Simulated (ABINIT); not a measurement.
Wanted: the native input for an ABINIT 10.8.3 (patched build) run.

| Property | Result |
| --- | --- |
| Task | equation of state |
| Functional | PBE |
| Potentials or basis | JTH PAW PBE v2.0 |
| Cutoff | 463 eV |
| k mesh | 8 × 8 × 8 |
| Occupations | fermi-dirac, width 0.05 eV |
| Spin | no spin polarisation |
| Fine-grid cutoff | 925.187 eV |
| Exchange and correlation inside the PAW spheres | full angular mesh (pawxcdev 0, this build's default; the released program takes 1) |

The system is InTe.

```
Te In
1.0
     0.00000    3.08000    3.08000
     3.08000    0.00000    3.08000
     3.08000    3.08000    0.00000
Te In
1 1
Direct
  0.50000 0.50000 0.50000
  0.00000 0.00000 0.00000
```

The input as run:

run.abi

```
# Datasets: one volume each
ndtset 7
getwfk -1
scalecart1 3*0.9795861087
scalecart2 3*0.9864848297
scalecart3 3*0.9932883884
scalecart4 3*1.0000000000
scalecart5 3*1.0066227096
scalecart6 3*1.0131594038
scalecart7 3*1.0196128224

# Pseudopotentials
pp_dirpath "./"
pseudos "Te.GGA_PBE-JTH.xml, In.GGA_PBE-JTH.xml"

# Structure
acell 4.3557777721 4.3557777721 4.3557777721 Angstrom
rprim
     0.0000000000     0.7071067812     0.7071067812
     0.7071067812     0.0000000000     0.7071067812
     0.7071067812     0.7071067812     0.0000000000
ntypat 2
znucl 52 49
natom 2
typat 1 2
xred
     0.5000000000     0.5000000000     0.5000000000
     0.0000000000     0.0000000000     0.0000000000

# Plane-wave basis
ecut 17.0
pawecutdg 34.0

# k points
kptopt 1
ngkpt 8 8 8
nshiftk 1
shiftk 0.0 0.0 0.0

# Exchange and correlation
ixc 11

# Bands and occupations
nband 14
occopt 3
tsmear 0.00183747

# SCF cycle
nstep 100
tolvrs 1.0e-9

# Output
iomode 3
prtwf 1
prtden 0
prteig 0
prtebands 0
enunit 2
```

Potentials or basis: JTH PAW PBE v2.0.

Launch:

```console
$ abinit run.abi > log 2>&1
```

It gave:

```
Equilibrium volume : 31.05 Å³/atom (rough: see the caveat)
Bulk modulus       : 43 GPa (rough)
```

Caveat: the cutoff is too short for stress, so the log's stress isn't used; pressures at fixed basis lie under the slope of the energies; the minimum lies near or beyond the end of the volumes run.

It took 93 s on 1 thread of Arm Neoverse V2 (shared host), peak memory 0.15 GiB.
